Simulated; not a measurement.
## Compressing SrPd₅

These are results of DFT r2SCAN, scalar-relativistic, plane waves, PAW, not measurements. Settings: 500 eV cutoff, 12×12×8 k-mesh, Gaussian smearing of 0.10 eV, no spin polarisation.

Starting point, cell and atoms relaxed:

```
CELL_PARAMETERS angstrom
5.41438 0.00000 0.00000
-2.70719 4.68899 0.00000
0.00000 0.00000 4.38504
ATOMIC_POSITIONS crystal
Sr 0.00000 0.00000 0.00000
Pd 0.33333 0.66667 0.00000
Pd 0.66667 0.33333 0.00000
Pd 0.50000 0.00000 0.50000
Pd 0.50000 0.50000 0.50000
Pd 0.00000 0.50000 0.50000
```

Cell and atoms are relaxed at each pressure within the symmetry of the start, at zero temperature, so transitions that lower the symmetry aren't seen. The k-mesh given is that at zero pressure and may differ at others. a, b and c are the lengths of the cell vectors above.

| P (GPa) | V (Å³/atom) | V/V0 | a (Å) | b (Å) | c (Å) |
| --- | --- | --- | --- | --- | --- |
| -3 | 19.08 | 1.028 | 5.476 | 5.476 | 4.408 |
| 0 | 18.55 | 1.000 | 5.414 | 5.414 | 4.385 |
| 3 | 18.13 | 0.977 | 5.367 | 5.367 | 4.359 |
| 8 | 17.52 | 0.944 | 5.295 | 5.295 | 4.328 |
| 15 | 16.84 | 0.907 | 5.216 | 5.216 | 4.287 |

What bulk modulus and pressure derivative fit these points?

A third-order Birch–Murnaghan fit gives B0 = 119 GPa and B0' = 5.3.

Which cell vector or vectors give way most up to 15 GPa?

a and b: the changes are a -3.7 %, b -3.7 %, c -2.2 %.

Cost: 5 of the runs behind this (inputs of 6 atoms) took 3.5 to 6.2 min of wall time each (median 5.8 min), on one thread of Arm Neoverse V1 or Intel Xeon Platinum 8488C (Sapphire Rapids). Of these: r2SCAN cell relaxation, 3.5 min. Launch command: `dft run input.yaml --threads 1 --pin off --max-ram 2560MiB --backend cpu --events-out ev --progress --plain --runs-dir out`. The hosts were shared with other jobs. The program was a development build.
